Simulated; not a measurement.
# WS2: notebook

The runs below take WS2 through relaxation of cell and atoms, with PBEsol, r2SCAN, LDA, PBE.

Everything below comes from runs of the program. Logs are shortened: lines on timing, memory, paths and dates and some standing lists are left out, and cuts for length are marked.

### 1 Starting point

The cell holds a slab with vacuum, 12 atoms: a = 3.183 Å, b = 3.183 Å, c = 35.181 Å, α = 90.00°, β = 90.00°, γ = 120.00°.

### 2 Relaxation of cell and atoms, PBEsol

input.yaml reads:

```yaml
crystal:
  lattice:
    - [3.1831225544, 0.0, 0.0]
    - [-1.5915612772, 2.7566649955, 0.0]
    - [0.0, 0.0, 35.1805582101]
  atoms:
    - { symbol: W, position: [0.3333333333, 0.6666666667, 0.59231661] }
    - { symbol: W, position: [0.3333333333, 0.6666666667, 0.2234] }
    - { symbol: W, position: [0.6666666667, 0.3333333333, 0.7766] }
    - { symbol: W, position: [0.6666666667, 0.3333333333, 0.40768339] }
    - { symbol: S, position: [0.3333333333, 0.6666666667, 0.82114964] }
    - { symbol: S, position: [0.3333333333, 0.6666666667, 0.45202369] }
    - { symbol: S, position: [0.6666666667, 0.3333333333, 0.63662107] }
    - { symbol: S, position: [0.6666666667, 0.3333333333, 0.26774184] }
    - { symbol: S, position: [0.3333333333, 0.6666666667, 0.73225816] }
    - { symbol: S, position: [0.3333333333, 0.6666666667, 0.36337893] }
    - { symbol: S, position: [0.6666666667, 0.3333333333, 0.54797631] }
    - { symbol: S, position: [0.6666666667, 0.3333333333, 0.17885036] }
hamiltonian:
  xc: pbesol
  pseudopotentials: { kind: paw }
kpoints:
  mp_grid: { grid: [10, 10, 1] }
scf:
  occupations: { method: fermi_dirac, width: 0.05 }
output:
  forces: true
  stress: true
  eigenvalues: true
relax:
  f_tol: 0.01
  max_steps: 40
  cell: { stress_tol: 0.05 }
```

Potentials or basis: built-in PAW.

Started as:

```sh
dft run input.yaml --threads 4 --pin off --max-ram 11264MiB --backend cpu --events-out ev --progress --plain --runs-dir out
```

Standard output:

```text
Warning: RAYON_NUM_THREADS=4 ignored (pool sized by the plan → 4); use --threads N
Engine: dft, x86_64-unknown-linux-gnu
Pseudopotentials: kind: paw
Pseudopotential: W, paw, valence charge 14, recommended cutoff 420 eV (normal), W.paw
Pseudopotential: S, paw, valence charge 6, recommended cutoff 420 eV (normal), S.paw
Functional definition: PBEsol
  exchange = pbesol_x
  correlation = pbesol_c
Crystal: 12 atoms, lattice volume = 308.702 Å³
Basis set: ecut = 420 eV, 6081 PW (Γ), exchange–correlation on 48×48×480 points (8 copies of the dense FFT grid, shifted against one another)
Bands: 64, of which v1, the nominal top of the filled ones, is band 52 counted from 1 (51 counted from 0)
Symmetry: 12 space group operations
Space group: P-3m1 (ITA 164), of the structure as read, at distance tolerance 6.8e-5 Å
k-points: 14 of 100
Non-local potential: W, projectors of the file, l = 0: 3, l = 1: 2, l = 2: 2, l = 3: 1
Non-local potential: S, projectors of the file, l = 0: 2, l = 1: 2, l = 2: 2
PAW form: soft (Blöchl's): semilocal exchange-correlation on the pseudo side does not see the compensation charge
PAW frozen core: W, regenerated for the run's functional, and the local potential with it (the file was generated under x = pbe(κ = 0.804, μ = 0.2195149727645171), c = pbe(β = 0.06672455060314922))
PAW frozen core: S, regenerated for the run's functional, and the local potential with it (the file was generated under x = pbe(κ = 0.804, μ = 0.2195149727645171), c = pbe(β = 0.06672455060314922))
PAW one-centre angular grid: W, 590 points (default); XC on 64 Gauss nodes
PAW one-centre angular grid: S, 110 points (default); XC on 64 Gauss nodes
Initial density: superposition of atomic densities (neutral atoms: chi_scale 0, normalization atom), corrected by the library's trained network
Initial wavefunctions: pseudopotential atomic-orbital guess
Functional: x = pbesol(κ = 0.804, μ = 0.12345679012345678), c = pbesol(β = 0.046)
SCF iter   1: F=—  HF=-48116.268259 eV  |F-HF|=—  |Δ(HF+E_count)|=         —  Δρ=7.49e-3  dr2=3.75e-1  ethr=1.77e-3  ⟨swp⟩=7.1  Hψ=4064  notcnv=0
preconditioner: auto → Resta (q_TF=auto, 2.276 Å⁻¹)  ε∞=5.7  [insulator: Δε(μ)=1.352 eV  Ē_g=8.275 eV  σ=0.050 eV  W_gap=1.00  n_scr=24 (ndim 8)  ℏωp=17.9 eV  f_vac=0.281  D(μ)=0.00/eV (n_scr^D=0)  ε∞_Penn≈5.7  vacuum switching on, ρ_ref=5.0e-3 e/Å³]
SCF iter   2: F=—  HF=-48116.226800 eV  |F-HF|=—  |Δ(HF+E_count)|=   4.15e-2  Δρ=2.91e-3  dr2=2.36e-2  ethr=3.61e-4  ⟨swp⟩=3.3  Hψ=1644  notcnv=0  defer=36
SCF iter   3: F=—  HF=-48116.228007 eV  |F-HF|=—  |Δ(HF+E_count)|=   1.21e-3  Δρ=1.60e-3  dr2=4.12e-3  ethr=2.27e-5  ⟨swp⟩=2.0  Hψ=1250  notcnv=0  defer=36
SCF iter   4: F=—  HF=-48116.230690 eV  |F-HF|=—  |Δ(HF+E_count)|=   2.68e-3  Δρ=2.10e-4  dr2=1.98e-4  ethr=3.96e-6  ⟨swp⟩=2.9  Hψ=1917  notcnv=0  defer=36
SCF iter   5: F=—  HF=-48116.230760 eV  |F-HF|=—  |Δ(HF+E_count)|=   7.07e-5  Δρ=9.79e-5  dr2=1.28e-4  ethr=1.91e-7  ⟨swp⟩=2.5  Hψ=1604  notcnv=0  defer=36
SCF iter   6: F=—  HF=-48116.230743 eV  |F-HF|=—  |Δ(HF+E_count)|=   1.69e-5  Δρ=4.84e-5  dr2=1.54e-5  ethr=1.23e-7  ⟨swp⟩=2.0  Hψ=1177  notcnv=0  defer=36
SCF iter   7: F=—  HF=-48116.230593 eV  |F-HF|=—  |Δ(HF+E_count)|=   1.51e-4  Δρ=1.73e-5  dr2=2.04e-6  ethr=1.48e-8  ⟨swp⟩=2.4  Hψ=1522  notcnv=0  defer=36
SCF iter   8: F=—  HF=-48116.230594 eV  |F-HF|=—  |Δ(HF+E_count)|=   1.04e-6  Δρ=5.05e-6  dr2=2.83e-7  ethr=1.96e-9  ⟨swp⟩=2.0  Hψ=1285  notcnv=0  defer=36
SCF iter   9: F=-48116.230594 eV  HF=-48116.230594 eV  |F-HF|=7.34e-8  |Δ(HF+E_count)|=   2.69e-8  Δρ=3.59e-6  dr2=9.85e-8  ethr=9.62e-11  ⟨swp⟩=12.9  Hψ=4335  notcnv=0
SCF 1 converged in 9 iterations: F = -48116.230594 eV  dr2 = 9.85e-8
relax step   1: F+E_penalty+E_count = -48116.23059367 eV  Δ(F+E_penalty+E_count) = +0.000e0 eV  max|allowed force component| = 2.642e-1 eV/Å  Δτ_max = 0.0000 Å  P = -2.195 GPa  Ω = 308.702 Å³  (9 SCF iters, dr2 threshold 1.00e-7 eV, accepted)
Crystal: 12 atoms, lattice volume = 288.180 Å³
Basis set: ecut = 420 eV, 5601 PW (Γ), exchange–correlation on 48×48×480 points (8 copies of the dense FFT grid, shifted against one another)
Initial density: handed on by an earlier stage of this run
Initial wavefunctions: those handed on with the density
iter 1 solved again at ethr=1.94e-4 eV; its pass at ethr=3.10e-3 eV (dr2=2.02e-1 eV) is discarded
SCF iter   1: F=—  HF=-48116.173215 eV  |F-HF|=—  |Δ(HF+E_count)|=         —  Δρ=5.81e-3  dr2=2.10e-1  ethr=1.94e-4  ⟨swp⟩=2.4  Hψ=5092  notcnv=0
[... 70 lines left out ...]
SCF converged after 5 iterations
Free energy (F): -48116.295089 eV
Harris-Foulkes:  -48116.295089 eV  (|F-HF|=1.46e-11)
Internal energy: -48116.295089 eV  (E = F + TS)
E sigma→0 (E₀):  -48116.295089 eV
Entropy (-TS):   -0.000000 eV (-0.000 meV/atom)
Fermi energy:    7.301800 eV
--- Per-component energies (eV) ---
  E_band       = -1247.480835
  E_kinetic    = 2667.959490
  E_local      = -59229.779166  (includes V_loc(G=0)·N_el)
  E_nonlocal   = 241.294380
  E_hartree    = 28641.452467
  E_xc         = -1835.001548
  E_vxc        = -1660.168126  (∫ρ·V_xc dr)
  E_paw        = -38418.129668  (= ΣΔE_a)
  E_vpaw       = -549.692228  (= ΣTr[D̂ρ^β])
  E_aug_tail   = -0.000263  (compensation charges beyond the density's cutoff)
  E_ewald      = 19814.526455
  E_core_change = 1.382763  (= ΣΔE_core)
  E_smearing   = -0.000000  (= −TS)
  E_closure    = -0.000000  (closes the sum)
  Σ components = -48116.295089   (vs F -48116.295089, Δ=0.00e0)
--- Forces (eV/Å), atoms counted from 1 ---
  atom   1  W      0.00000000     0.00000000     0.00055018
  atom   2  W      0.00000000     0.00000000     0.00241603
  atom   3  W      0.00000000    -0.00000000    -0.00241603
  atom   4  W      0.00000000    -0.00000000    -0.00055018
  atom   5  S     -0.00000000     0.00000000     0.00548072
  atom   6  S     -0.00000000    -0.00000000     0.00355242
  atom   7  S      0.00000000    -0.00000000     0.00280814
  atom   8  S      0.00000000     0.00000000     0.00373716
  atom   9  S     -0.00000000     0.00000000    -0.00373716
  atom  10  S     -0.00000000     0.00000000    -0.00280814
  atom  11  S      0.00000000    -0.00000000    -0.00355242
  atom  12  S      0.00000000     0.00000000    -0.00548072
  max |Σ_I F_I| component: 9.25e-18 eV/Å
--- Stress (GPa, compression-positive) ---
        0.021826      -0.000000      -0.000000
        0.000000       0.021826       0.000000
       -0.000000       0.000000       0.018795
  P = ⅓ Tr σ = 0.0208 GPa (0.208 kbar)
--- Band table (eV; the first three rows and the last of 14) ---
  k-point 0: bands = ["-67.6005", "-67.6005", "-67.5988", "-67.5988", "-31.9150", "-31.9150", "-31.9134", "-31.9134", "-31.7176", "-31.7176", "-31.7176", "-31.7176", "-31.7159", "-31.7159", "-31.7159", "-31.7159", "-8.7263", "-8.6869", "-8.6378", "-8.5998", "-7.0918", "-7.0092", "-6.9138", "-6.8435", "-0.6163", "-0.4223", "-0.1691", "0.0430", "3.3147", "3.3836", "3.3836", "3.3859", "3.3859", "3.3885", "3.3885", "3.3902", "3.3902", "3.7287", "4.2819", "4.6581", "4.6581", "4.6670", "4.6670", "4.6772", "4.6772", "4.6845", "4.6845", "4.8347", "5.7883", "6.1593", "6.4938", "6.6998", "9.2201", "9.2201", "9.2213", "9.2213", "9.2277", "9.2277", "9.2299", "9.2299", "9.3515", "9.3515", "9.3872", "9.3872"]
  k-point 1: bands = ["-67.5986", "-67.5986", "-67.5969", "-67.5969", "-31.9082", "-31.9082", "-31.9066", "-31.9066", "-31.7550", "-31.7550", "-31.7533", "-31.7533", "-31.7262", "-31.7262", "-31.7246", "-31.7246", "-8.5531", "-8.5137", "-8.4646", "-8.4265", "-7.0222", "-6.9430", "-6.8518", "-6.7851", "-0.4127", "-0.2209", "0.0317", "0.2457", "2.9492", "2.9536", "2.9587", "2.9634", "3.0258", "3.3479", "3.5516", "3.5554", "3.5598", "3.5629", "3.6910", "3.9016", "4.3916", "4.4017", "4.4134", "4.4217", "4.7089", "4.7734", "4.9368", "5.2240", "5.7818", "6.0803", "6.3206", "6.4558", "8.9504", "8.9890", "9.0411", "9.0795", "9.0815", "9.1545", "9.1593", "9.1744", "9.1848", "9.2221", "9.2685", "9.3041"]
  k-point 2: bands = ["-67.5936", "-67.5936", "-67.5919", "-67.5919", "-31.8904", "-31.8904", "-31.8888", "-31.8888", "-31.8517", "-31.8517", "-31.8501", "-31.8501", "-31.7488", "-31.7488", "-31.7471", "-31.7471", "-8.0697", "-8.0312", "-7.9829", "-7.9452", "-6.8287", "-6.7592", "-6.6806", "-6.6238", "0.1038", "0.2815", "0.5212", "0.7297", "2.0369", "2.0508", "2.0714", "2.0955", "2.4142", "2.6321", "2.8307", "2.9459", "3.8260", "3.8372", "3.8511", "3.8621", "3.9953", "4.0044", "4.0141", "4.0205", "4.5101", "4.6343", "4.8451", "5.0843", "5.5506", "5.6500", "5.7149", "5.7405", "8.3231", "8.4840", "8.7057", "8.8962", "8.9278", "8.9385", "8.9899", "9.0288", "9.1470", "9.2851", "9.3967", "9.4666"]
  k-point 13: bands = ["-67.5783", "-67.5783", "-67.5766", "-67.5766", "-32.0195", "-32.0195", "-32.0179", "-32.0179", "-31.9385", "-31.9385", "-31.9369", "-31.9369", "-31.8358", "-31.8358", "-31.8341", "-31.8341", "-6.1217", "-6.1119", "-6.0997", "-6.0920", "-6.0248", "-6.0127", "-6.0024", "-5.9978", "0.3474", "0.3737", "0.4071", "0.4340", "0.5551", "0.5772", "0.5941", "0.5972", "1.8440", "1.8506", "1.8580", "1.8627", "2.2680", "2.2759", "2.3474", "2.4498", "2.7105", "2.8619", "2.9478", "2.9560", "3.8719", "3.8912", "3.9650", "4.0464", "6.0150", "6.0544", "6.1023", "6.1388", "8.3594", "8.3696", "8.3807", "8.3879", "9.1643", "9.3882", "9.6791", "9.9395", "10.0547", "10.1816", "10.2764", "10.3129"]
--- Relaxed structure (5 steps of the walk, 4 accepted, 1 SCFs on fresh bases) ---
  F+E_penalty+E_count = -48116.29508924 eV   max|allowed force component| = 5.481e-3 eV/Å   (the final SCF, on the basis selected at the relaxed cell)
  cell:  # Å, volume = 296.8192 Å³
    - [3.145851956046572, 5.805332874133923e-33, 4.837777395111598e-34]
    - [-1.572925978023286, 2.724387710481299, -1.3648730860221997e-32]
    - [0.0, -2.6199398895218646e-31, 34.63257780575639]
  atoms:
    - { symbol: W, position: [0.3333333333333333, 0.6666666666666666, 0.5917331453587504] }
    - { symbol: W, position: [0.3333333333333333, 0.6666666666666666, 0.22491952321999753] }
    - { symbol: W, position: [0.6666666666666666, 0.3333333333333333, 0.7750804767800026] }
    - { symbol: W, position: [0.6666666666666666, 0.3333333333333333, 0.4082668546412497] }
    - { symbol: S, position: [0.3333333333333333, 0.6666666666666666, 0.8203076924225593] }
    - { symbol: S, position: [0.3333333333333333, 0.6666666666666666, 0.45352773966058224] }
    - { symbol: S, position: [0.6666666666666666, 0.3333333333333333, 0.6369951587163437] }
    - { symbol: S, position: [0.6666666666666666, 0.3333333333333333, 0.27018468285115355] }
    - { symbol: S, position: [0.3333333333333333, 0.6666666666666666, 0.7298153171488466] }
    - { symbol: S, position: [0.3333333333333333, 0.6666666666666666, 0.36300484128365634] }
    - { symbol: S, position: [0.6666666666666666, 0.3333333333333333, 0.5464722603394179] }
    - { symbol: S, position: [0.6666666666666666, 0.3333333333333333, 0.17969230757744095] }
```

Wall time 97 s (4 threads of Intel Xeon at 2.50GHz (Skylake/Cascade Lake), shared host); peak memory 0.94 GiB.

What came out:

| Item | Value |
| --- | --- |
| Free energy | -48116.2951 eV |
| Relaxed volume | 24.73 Å³/atom |
| Relaxed cell | a = 3.146 Å, b = 3.146 Å, c = 34.633 Å, α = 90.00°, β = 90.00°, γ = 120.00° |
| Space group after relaxing (to 0.05 Å) | P-3m1 (No. 164) |
| Energy gained by relaxing | 5.4 meV/atom |
| Ionic steps | 5 |
| Largest force after relaxing | 0.005 eV/Å |
| Band gap on the k mesh | 1.32 eV, indirect (least direct gap 2.22 eV) |

Forces on the atoms (eV/Å):
```
W    0.000  0.000  0.001
W    0.000  0.000  0.002
W    0.000  0.000 -0.002
W    0.000  0.000 -0.001
S    0.000  0.000  0.005
S    0.000  0.000  0.004
S    0.000  0.000  0.003
S    0.000  0.000  0.004
S    0.000  0.000 -0.004
S    0.000  0.000 -0.003
S    0.000  0.000 -0.004
S    0.000  0.000 -0.005
```

The path:
| step | energy change (eV) | largest force (eV/Å) | volume (Å³) |
| --- | --- | --- | --- |
| 1 | 0.0000 | 0.2642 | 308.70 |
| 2 | -0.0631 | 0.0976 | 299.92 |
| 3 | -0.0656 | 0.0077 | 297.36 |
| 4 | -0.0658 | 0.0053 | 296.82 |
| 5 | -0.0645 | 0.0055 | 296.82 |

Final structure:
```
W S
1.0
     3.14585    0.00000    0.00000
    -1.57293    2.72439    0.00000
     0.00000    0.00000   34.63258
W S
4 8
Direct
  0.33333 0.66667 0.59173
  0.33333 0.66667 0.22492
  0.66667 0.33333 0.77508
  0.66667 0.33333 0.40827
  0.33333 0.66667 0.82031
  0.33333 0.66667 0.45353
  0.66667 0.33333 0.63700
  0.66667 0.33333 0.27018
  0.33333 0.66667 0.72982
  0.33333 0.66667 0.36300
  0.66667 0.33333 0.54647
  0.66667 0.33333 0.17969
```

Levels at points of the mesh, in eV from the valence-band top:
```tsv
k point	band 48	band 49	band 50	band 51	band 52	band 53	band 54	band 55	band 56	band 57
(0.00, 0.00, 0.00)	-1.87	-0.91	-0.54	-0.21	0.00	2.52	2.52	2.52	2.52	2.53
(0.00, -0.50, 0.00)	-1.59	-1.48	-1.44	-1.41	-1.38	2.53	2.54	2.55	2.56	2.84
```

Caveat: the plane-wave basis is chosen anew once the cell has moved, so the energies of steps on either side of that aren't comparable; spin-orbit coupling is left out, which moves the levels of the heavy elements; the PAW data sets come from PBE, with cores solved anew for the run's functional, which leaves a small shift of forces and pressure. PBEsol gaps usually lie below the measured ones, often by a third to a half.

(Continued in part 2 of 2.)
